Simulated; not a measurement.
# Ni vacancy in LuNi2B2C

All numbers are calculated (PBE, no spin polarisation, no spin-orbit coupling; PAW set soft_2, 420 eV, k-mesh 4×3×3 shifted by half a step), not measured.

The relaxed host crystal (no gap at this level of theory):

```
B C Lu Ni
1.0
    -1.73553    1.73553    5.27694
     1.73553   -1.73553    5.27694
     1.73553    1.73553   -5.27694
B C Lu Ni
2 1 1 2
Cartesian
  0.0000 0.0000 3.7846
  0.0000 0.0000 6.7692
  0.0000 0.0000 5.2769
  0.0000 0.0000 0.0000
  0.0000 1.7355 2.6385
  1.7355 0.0000 2.6385
```

Supercell of 24 atoms, rows of the matrix [[0,0,1],[-2,0,-2],[0,-2,-2]] times the cell vectors; Ni vacancy at (0.750, 0.250, 0.500) in fractions of the cell above. Atoms are relaxed at the host's cell, from a start shaken by 0.03 Å near the defect. The cell loses 1 of its 8 Ni, so this is a heavily defective crystal.

Distances from the empty Ni site (Å), by shell of the perfect crystal:

```csv
shell,perfect crystal,"relaxed, charge 0"
4 B,2.08,2.16 (2.15 to 2.18)
4 Ni,2.45,2.41 (2.40 to 2.42)
```

```csv
charge,gap of the cell on the mesh (eV)
0,0.00
```

Formation energy of the neutral defect: 2.17 eV, taking atoms from and to the elements' standard states (no corrections for gases), so it belongs to those chemical potentials alone.

Relaxed cell at charge 0:

```
LuNi2B2C V_Ni charge 0
1.0
     1.7355    1.7355   -5.2769
     0.0000   -6.9421    0.0000
    -6.9421    0.0000    0.0000
B C Lu Ni
8 4 4 7
Direct
  0.2805 0.3360 0.3203
  0.2740 0.3190 0.8182
  0.2893 0.8075 0.3204
  0.2833 0.8189 0.8234
  0.7198 0.1801 0.1640
  0.7101 0.1794 0.6923
  0.7254 0.6817 0.1808
  0.7166 0.6765 0.6811
  0.0001 0.2463 0.2537
  0.9885 0.2474 0.7412
  0.0109 0.7586 0.2522
  0.9999 0.7501 0.7498
  0.0020 0.5027 0.4990
  0.0006 0.4999 0.0003
  0.9997 0.9982 0.5014
  0.9972 0.0005 0.9969
  0.4908 0.1239 0.8733
  0.5090 0.6267 0.3761
  0.4998 0.6230 0.8768
  0.5000 0.3694 0.1304
  0.4960 0.3701 0.6199
  0.5038 0.8804 0.1300
  0.4997 0.8783 0.6215
```

Caveats: a metal with Cr, Mn, Fe, Co or Ni was run without spin, and may be magnetic; small supercell, so energies and levels can be off by tenths of an eV; one random start near the defect, so other minima are possible.

Wall times, where recorded: PBE single point (24 atoms), 2 s; PBE cell relaxation (6 atoms), 9.4 s; PBE relaxation (23 atoms), 26 s. They ran on 8 threads of AMD EPYC 9R45 (Zen 5). Launch command: `dft run input.yaml --threads 8 --pin off --max-ram 14336MiB --backend cpu --events-out ev --progress --plain --runs-dir out`. This isn't a like-for-like benchmark. The machines were shared with other jobs. The program was a development build.
